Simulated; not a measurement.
# Mg$_{2}$Ge: distorted cells

Theory: DFT PBEsol, scalar-relativistic, plane waves, PAW.

Cutoff 420 eV; k points 10×10×10 on the computed 3-atom cell (Γ-centred); Gaussian smearing, width 0.05 eV; no spin polarisation.

Reference cell:

```
CELL_PARAMETERS angstrom
0.00000 3.18900 3.18900
3.18900 0.00000 3.18900
3.18900 3.18900 0.00000
ATOMIC_POSITIONS crystal
Mg 0.25000 0.25000 0.25000
Mg 0.75000 0.75000 0.75000
Ge 0.00000 0.00000 0.00000
```

Each variant moves atoms of this cell by the vectors given, if any (Å), and then applies a symmetric strain (tensor components, Cartesian axes). The reference cell isn't relaxed at this level. Energies are per atom at zero smearing, counted from the lowest variant. Pressure is positive in compression.

1. strain (xx yy zz yz xz xy, %) -1.28 -1.28 -1.28 2.00 -2.00 -2.00; moves: Mg1 (-0.106, 0.106, 0.106); Mg2 (0.106, -0.106, -0.106)
2. no strain; moves: Mg1 (0.045, 0.000, 0.000)
3. strain (xx yy zz yz xz xy, %) 1.05 1.05 1.05 0.00 0.00 0.00
4. strain (xx yy zz yz xz xy, %) 1.53 1.53 1.53 0.00 0.00 0.00

```csv
result,ΔE (meV/atom),P (GPa),largest force (eV/Å),gap on mesh (eV)
A,0.0,-0.31,0.18,0.04
B,7.7,-2.45,0.00,0.13
C,76.5,2.33,1.07,0
D,3.4,-1.84,0.00,0.12
```

Task: Which variant gave which result?

Result: A is 2, B is 4, C is 1, D is 3. The pressure falls as the cell grows: from the smallest volume to the largest the variants are 1, 2, 3, 4.

Time and hardware: 4 timed runs behind this (PBEsol single point; inputs of 3 atoms) needed 11 to 45 s of wall time each, on one thread (processor not recorded). Launch command: `dft run input.yaml --threads 1 --pin off --max-ram 1331MiB --backend cpu --events-out ev --progress --plain --runs-dir out`. The program was a development build.
